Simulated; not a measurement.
Te2W on a mismatched substrate

Theory: DFT PBE+D3(BJ), scalar-relativistic, plane waves, PAW. (420 eV cutoff, 9×9×2 k-mesh, Gaussian smearing of 0.02 eV, no spin polarisation)

Starting point, cell and atoms relaxed:

```
CELL_PARAMETERS angstrom
3.49988 0.00000 0.00000
-1.74994 3.03098 0.00000
0.00000 0.00000 13.74321
ATOMIC_POSITIONS crystal
Te 0.33333 0.66667 0.88283
Te 0.66667 0.33333 0.11717
Te 0.66667 0.33333 0.38283
Te 0.33333 0.66667 0.61717
W 0.33333 0.66667 0.25000
W 0.66667 0.33333 0.75000
```

The a-b plane is strained alike in both directions, as on a substrate, while c and the atoms relax within the symmetry that the strain leaves. Stress is positive in compression; energies are free energies at the smearing used, per atom.

Spin–orbit coupling is left out, which can shift energies with elements as heavy as these.

| strain (%) | c (Å) | σ in plane (GPa) | ΔE (meV/atom) |
| --- | --- | --- | --- |
| -4.5 | 14.0278 | 8.80 | 55.09 |
| -3.0 | 13.9279 | 5.46 | 23.53 |
| -1.5 | 13.8322 | 2.56 | 5.67 |
| +0.0 | 13.7432 | 0.00 | 0.00 |
| +1.5 | 13.6503 | -2.27 | 5.29 |
| +3.0 | 13.5671 | -4.32 | 20.56 |
| +4.5 | 13.4797 | -6.17 | 44.99 |

Get the biaxial modulus twice, from the stresses and from the energies of the innermost pair.

From stress: M = −Δσ/Δε = (2.56 − (-2.27)) / 0.030 = 161 GPa. Two in-plane directions each store σε/2, so the energy density is Mε²: M = (mean ΔE)/(V ε²) = 5.48 meV / (24.298 Å³ × 0.015²) × 0.16022 GPa Å³/meV = 161 GPa. The two agree.

How well does Mε², with M from the stresses, predict the outermost points?

49.5 meV predicted against 55.1 computed at -4.5 %; 49.5 meV predicted against 45.0 computed at +4.5 %. Compression costs more than stretching, the usual sign of bonds that stiffen as they shorten.

How does c respond, and up to what thickness can a film with 1 % or 2 % misfit stay coherent on a thick substrate?

c answers with ε_c = −0.44 ε. In an isotropic solid that ratio is 2ν/(1 − ν), so ν = r/(2 + r) = 0.18. A film of thickness h stores Mε²h per area, 16.1 mJ/m² per nm at 1 %. The Matthews–Blakeslee balance for pure edge misfit dislocations, h = b/(8πf(1 + ν)) × (ln(h/b) + 1), with b taken as the in-plane vector a = 3.50 Å, solved by iteration, gives 4.1 nm at f = 1 % and 1.4 nm at 2 %. This is an isotropic estimate in which the moduli cancel; the real Burgers vector, glide system, anisotropy and slow kinetics can shift it by a factor of a few, mostly upward.

This form isn't the usual stable structure of the compound.

Time and hardware: 14 of the runs behind this (inputs of 6 atoms) took 8.8 to 59 s of wall time each (median 37 s), on one thread of Intel Xeon Platinum 8375C (Ice Lake). Of these: PBE+D3(BJ) single point, 8.8 s; PBE+D3(BJ) cell relaxation (6 runs), 42 to 59 s each. Launch command: `dft run input.yaml --threads 1 --pin off --max-ram 2560MiB --backend cpu --events-out ev --progress --plain --runs-dir out`. Each time covers all that its run computed. The hosts were shared with other jobs. The program was a development build.
